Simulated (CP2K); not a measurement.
Runs of CP2K 2026.2 on CuO (Tenorite). Symmetry: C2/c, No. 15, monoclinic system. Conventional cell: a = 4.684 Å, b = 3.423 Å, c = 5.129 Å, α = 90.00°, β = 99.54°, γ = 90.00°. Cu (site symmetry -1) is surrounded by 4 O at 1.95 to 1.96 Å. O (site symmetry 2) is surrounded by 4 Cu at 1.95 to 1.96 Å. 

| level | potentials or basis | smearing | EPS_DEFAULT | NGRIDS | points a segment of the path (NPOINTS) | bands added on the path | CUTOFF of the grids | gap on the mesh (eV) | pressure (GPa) | largest force (eV/Å) |
| --- | --- | --- | --- | --- | --- | --- | --- | --- | --- | --- |
| TB-mBJ | POTENTIAL_UZH Cu GTH-PBE-q11, O GTH-PBE-q6; TZVP-MOLOPT-PBE-GTH basis | fermi-dirac 0.1 eV | 1.0E-10 | 5 | 6 | 2 | 850 Ry | none | - | - |
| PBEsol | POTENTIAL_UZH Cu GTH-PBE-q11, O GTH-PBE-q6; TZVP-MOLOPT-PBE-GTH basis | fermi-dirac 0.01 eV | 1.0E-10 | 4 | 6 | 6 | 600 Ry | none | 1.1 | (b) |
| r2SCAN | POTENTIAL_UZH Cu GTH-SCAN-q11, O GTH-SCAN-q6; TZVP-MOLOPT-SCAN-GTH basis | fermi-dirac 0.0259 eV | 1.0E-10 | 4 | 8 | 4 | 850 Ry | none | 1.0 | 0.30 |
| PBE | POTENTIAL_UZH Cu GTH-PBE-q11, O GTH-PBE-q6; TZVP-MOLOPT-PBE-GTH basis | fermi-dirac 0.05 eV | 1.0E-10 | 4 | 10 | 6 | 600 Ry | none | (a) | 0.25 |
| LDA | GTH_POTENTIALS Cu GTH-PADE-q11, O GTH-PADE-q6; TZVP-MOLOPT-PBE-GTH basis | fermi-dirac 0.05 eV | 1.0E-9 | 4 | 6 | 4 | 600 Ry | none | -6.1 | 0.36 |

Alike in all rows: task band structure; no spin polarisation; cell as given; k mesh 10 × 10 × 5.

Question: Estimate the missing entries.

Answer: (a) 8.9; (b) 0.35.

Caveats: the basis of atomic orbitals isn't converged, which shifts pressures, moduli and gaps; the run has no spin polarisation; semilocal functionals often make such compounds metallic where correlation or magnetic order opens a gap, which also shifts bond lengths; the potentials were made for another functional, which shifts forces and pressure (some runs); this is a model potential without an energy functional, so only levels have meaning (some runs).

A gap of «none» marks a metal or a gap under the smearing width.

Wall time of the runs with 4 atoms in the input: LDA band structure, 2.4 min; PBEsol band structure, 3 min; PBE band structure, 3.1 min; r2SCAN band structure, 5 min; TB-mBJ band structure, 14 min. They ran on 2 threads of Arm Neoverse V1. Launch command: `OMP_NUM_THREADS=2 cp2k.psmp -i cuo_bands.inp -o cuo_bands.out`. Each time covers all that its run computed. The hosts were shared, so the times are rough.
